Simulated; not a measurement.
Mo₂N: what the smearing entropy tells about the Fermi level

Method: DFT PBEsol, scalar-relativistic, plane waves, PAW.

```
Mo N
1.0
     1.44078    0.83184    5.00210
    -1.44078    0.83184    5.00210
     0.00000   -1.66367    5.00210
Mo N
2 1
Direct
  0.24289 0.24289 0.24289
  0.75711 0.75711 0.75711
  0.00000 0.00000 0.00000
```

The plane-wave cutoff is 420 eV, the Γ-centred k-mesh is 18×18×18 and the spin treatment is unpolarised.

The same metal under several smearings of width σ, on one mesh. F is the free energy, TS the smearing's entropy term for the cell of 3 atoms, and E = F + TS. Gaussian occupations are ½ erfc[(ε − μ)/σ], and N counts both spins.

```
       rule  σ (eV) F − F(narrowest) (meV/atom) TS (meV/cell)
Fermi–Dirac    0.05                       -2.401         14.633
Fermi–Dirac     0.1                       -9.661         58.074
Fermi–Dirac     0.3                      -89.289        547.836
Fermi–Dirac     0.5                     -256.321       1604.895
   Gaussian    0.02                        0.000          0.381
   Gaussian     0.1                       -1.445          9.006
   Gaussian     0.3                      -13.190         79.219
```

Task: For a density of states N (both spins) that is flat over the smeared range, TS = Nσ²/2 (Gaussian) and (π²/3)Nσ² (Fermi–Dirac). What N does each run give?

Result:
```tsv
rule	σ (eV)	N (states/eV a cell)
Fermi–Dirac	0.05	1.78
Fermi–Dirac	0.1	1.77
Fermi–Dirac	0.3	1.85
Fermi–Dirac	0.5	1.95
Gaussian	0.02	1.91
Gaussian	0.1	1.80
Gaussian	0.3	1.76
```

Equal entropy needs σ_Gauss = π√(2/3) σ_FD = 2.57 σ_FD, so a Fermi–Dirac width acts like a Gaussian one 2.57 times as large. At moderate widths N lies between 1.76 and 1.80, nearly constant, so the density of states is smooth near the Fermi level and the mesh resolves it. At the narrowest widths only the few mesh levels within σ of μ count, so N can scatter there.

Task: To second order F = E0 − TS/2 and E = E0 + TS/2. How well does E0 = (E + F)/2 undo the smearing?

Result:
```
       rule  σ (eV) F − E0(narrowest) (meV/atom) (E + F)/2 − E0(narrowest) (meV/atom)
Fermi–Dirac    0.05                         -2.46                                 -0.03
Fermi–Dirac     0.1                         -9.72                                 -0.05
Fermi–Dirac     0.3                        -89.35                                  1.95
Fermi–Dirac     0.5                       -256.38                                 11.10
   Gaussian    0.02                         -0.06                                  0.00
   Gaussian     0.1                         -1.51                                 -0.01
   Gaussian     0.3                        -13.25                                 -0.05
```

At Gaussian 0.3 eV the free energy is off by -13.25 meV/atom and the mean by -0.05. What remains is of order σ⁴ plus the mesh error of the narrowest run, which is no exact reference. Forces and stress are derivatives of F, not of E0, so they keep the σ² error.

Cost: 7 runs of about 1.5 core-minutes in all, on Intel Xeon Platinum 8488C (Sapphire Rapids) (shared hosts).

The smearing entropy shows Mo₂N to be a metal with a finite, fairly even density of states at the Fermi level. With wide Fermi–Dirac smearing, however, the apparent N rises to 1.85 and then 1.95 states/eV a cell. The derivative of the Fermi function has long exponential tails, so these runs sample states well away from μ. The rise suggests that the density of states curves upward there, with the Fermi level in a shallow depression rather than on a peak. The positive errors of the mean, 1.95 and 11.10 meV/atom, have the same origin: entropy growing faster than σ² makes (E + F)/2 overshoot. The Gaussian run at 0.3 eV shows neither effect, as its window is narrower and its tails fall off faster.

The states involved are probably mainly Mo 4d, since N 2p levels lie deeper in transition-metal nitrides, and the broad overlap of 4d orbitals would favour a smooth density of states. The entropy itself counts states without resolving their orbital character, so a projected density of states would be needed to confirm this.
